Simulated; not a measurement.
Does relaxation matter for the field gradients of Si₃N₄?

Start: an entry of the Crystallography Open Database (COD), atoms as given.

Space group P31c (No. 159); a = 7.7853, c = 5.6431 Å, γ = 120.00°.

| site | Wyckoff | site symmetry | x | y | z |
| --- | --- | --- | --- | --- | --- |
| Si1 | 6c | 1 | 0.0806 | 0.5005 | 0.6775 |
| Si7 | 6c | 1 | 0.2386 | 0.1547 | 0.4642 |
| N13 | 2a | 3.. | 0.0000 | 0.0000 | 0.5000 |
| N15 | 2b | 3.. | 0.3333 | 0.6667 | 0.6331 |
| N17 | 6c | 1 | 0.6531 | 0.6110 | 0.4570 |
| N23 | 6c | 1 | 0.3184 | 0.3088 | 0.7275 |

One atom of each set is listed.

Method: Kohn–Sham DFT, PBE, plane waves and PAW, scalar-relativistic, 420 eV cutoff, Γ-centred 4×4×5 k-points, Fermi–Dirac smearing 0.02 eV.

The largest force at the start is 5.6 eV/Å. Relaxing the ions at fixed cell moves them by 0.133 Å at most (atom 13, N) and 0.093 Å rms. End positions:

Si1 (0.0824, 0.5120, 0.6830)
Si7 (0.2535, 0.1675, 0.4755)
N13 (0.0000, 0.0000, 0.4764)
N15 (0.3333, 0.6667, 0.6260)
N17 (0.6557, 0.6101, 0.4559)
N23 (0.3154, 0.3187, 0.7221)

| site | moved (Å) | first shell before | first shell after | V_zz before (10²¹ V/m²) | η before |
| --- | --- | --- | --- | --- | --- |
| Si1 | 0.089 | 4 N at 1.66–1.88 Å | 4 N at 1.74–1.76 Å | 4.94 | 0.74 |
| Si7 | 0.126 | 4 N at 1.64–1.81 Å | 4 N at 1.73–1.75 Å | -2.77 | 0.59 |
| N13 | 0.133 | 3 Si at 1.64 Å | 3 Si at 1.74 Å | -3.63 | 0.00 |
| N15 | 0.040 | 3 Si at 1.75 Å | 3 Si at 1.74 Å | -4.79 | 0.00 |
| N17 | 0.025 | 3 Si at 1.66–1.78 Å | 3 Si at 1.74–1.76 Å | -4.82 | 0.11 |
| N23 | 0.096 | 3 Si at 1.74–1.88 Å | 3 Si at 1.73–1.75 Å | -4.39 | 0.30 |

Question: How do the gradients change?

Answer: 

```json
{"site": "Si1", "V_zz after": "-1.55", "η after": "0.97", "change of V_zz": "–"}
{"site": "Si7", "V_zz after": "0.87", "η after": "0.72", "change of V_zz": "–"}
{"site": "N13", "V_zz after": "-5.58", "η after": "0.00", "change of V_zz": "-1.95"}
{"site": "N15", "V_zz after": "-3.88", "η after": "0.00", "change of V_zz": "+0.91"}
{"site": "N17", "V_zz after": "-4.65", "η after": "0.12", "change of V_zz": "+0.17"}
{"site": "N23", "V_zz after": "-4.48", "η after": "0.11", "change of V_zz": "-0.09"}
```

The largest change of V_zz along a kept axis is on N13, from -3.63 to -5.58. The whole tensor moves most on Si1, by 3.48 along its most changed direction. In per cent, |V_zz| changes by -19 to +54 on N (all sites that start above 0.5, bar those whose gradient vanishes or changes sign or whose main axis turns by over 40°). On N23 V_xx and V_yy change places (or their axes turn by over 50°), so the two values of η hide a larger change. On Si1, Si7 the largest principal value lies along another axis in the second run, so the two V_zz can't be compared directly. Forces this large mark an entry whose positions are poorly determined or wrongly transcribed.

Before: The database positions are far from the calculated equilibrium, so these values describe the entry as written and may be far from the real compound's.
After: The database positions were far from equilibrium, so the relaxed structure may not be the compound's real one.

Time and hardware: of two timed runs behind this (inputs of 28 atoms), the shorter took 65 s of wall time and the longer 3.8 min, on one thread of Arm Neoverse V1. Launch command: `dft run input.yaml --threads 1 --pin off --max-ram 2560MiB --backend cpu --events-out ev --progress --plain --runs-dir out`. The hosts were shared, so the times are rough. The program was a development build.
